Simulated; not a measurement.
**Does relaxation matter for the field gradients of Tl2S with Rb replacing Tl?**

Start: a cell of Tl2S (space group R3) built from a structure deposited in the COD, with all atoms left at the host's positions.

```yaml
crystal:
  lattice:
    - [6.07500, 3.50740, 6.06333]
    - [-6.07500, 3.50740, 6.06333]
    - [0.00000, -7.01481, 6.06333]
  atoms:
    - { symbol: Tl, position: [0.04760, 0.99920, 0.71890] }
    - { symbol: Tl, position: [0.71890, 0.04760, 0.99920] }
    - { symbol: Tl, position: [0.99920, 0.71890, 0.04760] }
    - { symbol: Tl, position: [0.37160, 0.34110, 0.99660] }
    - { symbol: Tl, position: [0.99660, 0.37160, 0.34110] }
    - { symbol: Tl, position: [0.34110, 0.99660, 0.37160] }
    - { symbol: Rb, position: [0.70730, 0.66620, 0.32890] }
    - { symbol: Tl, position: [0.32890, 0.70730, 0.66620] }
    - { symbol: Tl, position: [0.66620, 0.32890, 0.70730] }
    - { symbol: Tl, position: [0.34530, 0.96990, 0.99860] }
    - { symbol: Tl, position: [0.99860, 0.34530, 0.96990] }
    - { symbol: Tl, position: [0.96990, 0.99860, 0.34530] }
    - { symbol: Tl, position: [0.62450, 0.29350, 0.33580] }
    - { symbol: Tl, position: [0.33580, 0.62450, 0.29350] }
    - { symbol: Tl, position: [0.29350, 0.33580, 0.62450] }
    - { symbol: Tl, position: [0.95620, 0.62620, 0.67260] }
    - { symbol: Tl, position: [0.67260, 0.95620, 0.62620] }
    - { symbol: Tl, position: [0.62620, 0.67260, 0.95620] }
    - { symbol: S, position: [0.03650, 0.03650, 0.03650] }
    - { symbol: S, position: [0.30783, 0.30783, 0.30783] }
    - { symbol: S, position: [0.64057, 0.64057, 0.64057] }
    - { symbol: S, position: [0.02940, 0.68740, 0.36390] }
    - { symbol: S, position: [0.36390, 0.02940, 0.68740] }
    - { symbol: S, position: [0.68740, 0.36390, 0.02940] }
    - { symbol: S, position: [0.97920, 0.30420, 0.65660] }
    - { symbol: S, position: [0.65660, 0.97920, 0.30420] }
    - { symbol: S, position: [0.30420, 0.65660, 0.97920] }
```

Sites (sets of like atoms) are named by element and the number of their first atom in this list.

The numbers come from a DFT calculation (PBE, plane waves and PAW, scalar-relativistic, 420 eV cutoff, Γ-centred 2×2×2 k-points, Fermi–Dirac smearing 0.01 eV).

The largest force at the start is 1.0 eV/Å. Relaxing the ions at fixed cell moves them by 0.308 Å at most (atom 24, S) and 0.203 Å rms. End positions:

```
CELL_PARAMETERS angstrom
6.07500 3.50740 6.06333
-6.07500 3.50740 6.06333
0.00000 -7.01481 6.06333
ATOMIC_POSITIONS crystal
Tl 0.05640 0.99564 0.73823
Tl 0.73876 0.07106 0.00085
Tl 0.99996 0.74173 0.04193
Tl 0.37834 0.34826 0.98737
Tl 0.98884 0.35039 0.34786
Tl 0.35788 0.97824 0.37101
Rb 0.70220 0.65239 0.30321
Tl 0.31668 0.70952 0.65748
Tl 0.65875 0.32311 0.71178
Tl 0.36127 0.97781 0.99698
Tl 0.00004 0.36262 0.97211
Tl 0.98180 0.97961 0.36319
Tl 0.60578 0.28728 0.35367
Tl 0.33108 0.60786 0.28386
Tl 0.28437 0.34250 0.61396
Tl 0.94335 0.62230 0.66924
Tl 0.67800 0.94732 0.62681
Tl 0.61846 0.68890 0.93587
S 0.05203 0.05195 0.05391
S 0.29686 0.28697 0.29807
S 0.62578 0.63300 0.64403
S 0.03203 0.66507 0.36218
S 0.37177 0.03859 0.68156
S 0.68286 0.38892 0.04877
S 0.97493 0.29709 0.66495
S 0.66917 0.99523 0.30478
S 0.29821 0.66223 0.97193
```

```csv
site,atom,moved (Å),first shell before,first shell after,V_zz before (10²¹ V/m²),η before
Tl3,3,0.212,3 S at 2.80–3.00 Å,3 S at 2.77–3.00 Å,-14.98,0.56
Tl5,5,0.217,3 S at 2.84–3.03 Å,3 S at 2.82–3.02 Å,10.36,0.99
Tl6,6,0.214,3 S at 2.84–3.03 Å,3 S at 2.84–3.03 Å; also 1 Tl at 3.39 Å,10.39,0.94
Rb,7,0.298,3 S at 2.85–3.09 Å,4 S at 3.12–3.67 Å; also 5 Tl at 3.52–3.60 Å,-1.60,0.80
Tl11,11,0.167,3 S at 2.82–3.02 Å,3 S at 2.86–3.04 Å,12.58,0.75
Tl13,13,0.230,3 S at 2.82–2.97 Å,3 S at 2.78–2.98 Å,-14.27,0.77
Tl14,14,0.202,3 S at 2.82–2.97 Å,3 S at 2.76–3.02 Å,-16.68,0.49
Tl17,17,0.090,3 S at 2.84–2.99 Å,3 S at 2.84–3.00 Å,-11.08,0.82
Tl18,18,0.237,3 S at 2.84–2.99 Å,3 S at 2.82–2.98 Å,-12.17,0.84
S21,21,0.160,"5 Tl at 2.85–2.97 Å, 1 Rb at 2.85 Å","5 Tl at 2.82–3.00 Å, 1 Rb at 3.12 Å",-3.99,0.27
S23,23,0.122,6 Tl at 2.82–3.09 Å,6 Tl at 2.83–3.21 Å,-1.78,0.28
S24,24,0.308,6 Tl at 2.82–3.09 Å,"6 Tl at 2.84–3.31 Å, 1 Rb at 3.67 Å",-1.54,0.15
S26,26,0.203,"5 Tl at 2.80–3.02 Å, 1 Rb at 2.86 Å","5 Tl at 2.78–3.00 Å, 1 Rb at 3.15 Å",-3.83,0.62
```

Question: How do the gradients change?

Answer: 

```csv
site,atom,V_zz after,η after,change of V_zz
Tl3,3,-17.10,0.16,-2.12
Tl5,5,-11.39,0.94,–
Tl6,6,-11.99,0.75,–
Rb,7,-2.17,0.60,–
Tl11,11,10.38,0.61,-2.20
Tl13,13,-18.22,0.71,-3.95
Tl14,14,-20.3,0.46,-3.66
Tl17,17,-11.72,0.32,-0.64
Tl18,18,15.42,0.86,–
S21,21,-3.47,0.25,+0.52
S23,23,-1.83,0.88,-0.05
S24,24,-2.39,0.27,-0.85
S26,26,-2.74,0.81,+1.09
```

The largest change of V_zz along a kept axis is on Tl13, from -14.27 to -18.22. In per cent, |V_zz| changes by -17 to +28 on Tl, -28 to +55 on S (all sites that start above 0.5, bar those whose gradient vanishes or changes sign or whose main axis turns by over 40°). Where |V_zz| stays above 0.1 and the axes keep their order, η moves most on S23, from 0.28 to 0.88. On Tl18, Tl6, Tl5, Rb the largest principal value lies along another axis in the second run, so the two V_zz can't be compared directly. The table leaves out 14 of the 27 sites, with |V_zz| up to 17.38; their tensors move by 5.03 at most along any direction. The statements above cover all sites. The host's own positions weren't relaxed first, so part of the change far from the defect can be the host's relaxation.

The defect repeats with the cell of 27 atoms, so it feels its images: sites between two images don't show the values beside a lone defect, and zeros or small values of η there can come from the images' arrangement. S and Tl carry a gradient in the pure host already, so the values there aren't the defect's effect alone. Spin–orbit coupling is left out, which by the program's warning shifts gradients at and beside heavy atoms such as Tl by some per cent, and by up to a factor of two.
Before: The neighbours have not yet relaxed around the defect (largest force 1.0 eV/Å), so a real crystal will differ.

Time and hardware: of two timed runs behind this (inputs of 27 atoms), the shorter took 94 s of wall time and the longer 7 min, on one thread of Arm Neoverse V2. Launch command: `dft run input.yaml --threads 1 --pin off --max-ram 3072MiB --backend cpu --events-out ev --progress --plain --runs-dir out`. The machines were shared with other jobs. The program was a development build.
